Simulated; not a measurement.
Runs of the program on ZnNi. Symmetry: Pm-3m, No. 221, cubic system. Conventional cell: a = 2.908 Å, b = 2.908 Å, c = 2.908 Å, α = 90.00°, β = 90.00°, γ = 90.00°. Around Zn (site symmetry m-3m) lie 8 Ni at 2.52 Å. Around Ni (site symmetry m-3m) lie 8 Zn at 2.52 Å.

| task | level | potentials or basis | spin | U | cell | k mesh | cutoff (eV) | smearing | driver | hubbard projectors | double counting | md | temperature | mesh quality | gap on the mesh (eV) | pressure (GPa) | moment (μB) | relaxed volume (Å³/atom) |
| --- | --- | --- | --- | --- | --- | --- | --- | --- | --- | --- | --- | --- | --- | --- | --- | --- | --- | --- |
| single point | PBEsol+D3(BJ)+U | built-in PAW | collinear, ferromagnetic start | Ni d U = 3 eV | cell strained at random at fixed volume | 7 × 7 × 7 | 420 | fermi-dirac 0.15 eV | chain | ortho-atomic (the default) | fll (the default) | - | - | not flagged | none | -15.5 | 0.00 | - |
| relaxation of cell and atoms | RPBE+U | built-in PAW | collinear, ferromagnetic start | Ni d U = 5.3 eV | relaxed | 9 × 9 × 9 | 420 | fermi-dirac 0.05 eV | - | atomic | fll | - | - | not flagged | - | 0.0 | 0.14 | 12.31 |
| relaxation of cell and atoms | RPBE+U | built-in PAW | collinear, ferromagnetic start | Ni d U = 5.3 eV | relaxed | 9 × 9 × 9 | 420 | fermi-dirac 0.05 eV | chain | atomic | fll | - | - | not flagged | - | 0.0 | 0.14 | 12.31 |
| relaxation of cell and atoms | PBEsol+D3(BJ)+U | built-in PAW | collinear, ferromagnetic start | Ni d U = 7 eV | relaxed | 8 × 8 × 8 | 420 | gaussian 0.1 eV | calculator | atomic | fll (the default) | - | - | not flagged | - | 0.0 | 0.00 | 10.88 |
| elastic constants | RPBE+D4+U | SPMS NC | collinear, random start | Ni d U = 6 eV | as given | 7 × 7 × 7 | 925 | methfessel-paxton 0.05 eV | chain | ortho-atomic (the default) | fll | - | - | not flagged | none | (a) | 0.18 | - |
| electron localisation function | revPBE | built-in PAW accurate | collinear, ferromagnetic start | - | cell strained at random at fixed volume | 7 × 7 × 7 | 1080 | gaussian 0.01 eV | chain | - | - | - | - | not flagged | none | 0.8 | 0.05 | - |

Question: Estimate the missing entries.

Answer: (a) -5.1.

Caveats: the magnetic or orbital state may not be the lowest (some runs); the U is typed as a test and isn't derived for this compound (some runs); the starting moments weren't kept (some runs); the potentials were made for another functional, which shifts forces and pressure (some runs); pairwise dispersion overbinds metals, which lowers pressure and volume (some runs); the plane-wave basis is chosen anew once the cell has moved, so the energies of steps on either side of that aren't comparable (some runs); the PAW data sets come from PBE, with cores solved anew for the run's functional, which leaves a small shift of forces and pressure (some runs).

A gap of «none» marks a metal or a gap under the smearing width.

The runs don't all hold the same shells in valence.

Time and hardware: 6 timed runs behind this (inputs of 2 atoms) took 14 to 46 s of wall time each (median 25 s), on 2 threads of Arm Neoverse V1. Of these: RPBE+U cell relaxation (2 runs), 14 to 15 s each; PBEsol+D3(BJ)+U single point, 15 s; PBEsol+D3(BJ)+U cell relaxation, 35 s; RPBE+D4+U elastic-constant run, 36 s. Each time covers all that its run computed. The hosts were shared, and the program was a development build.
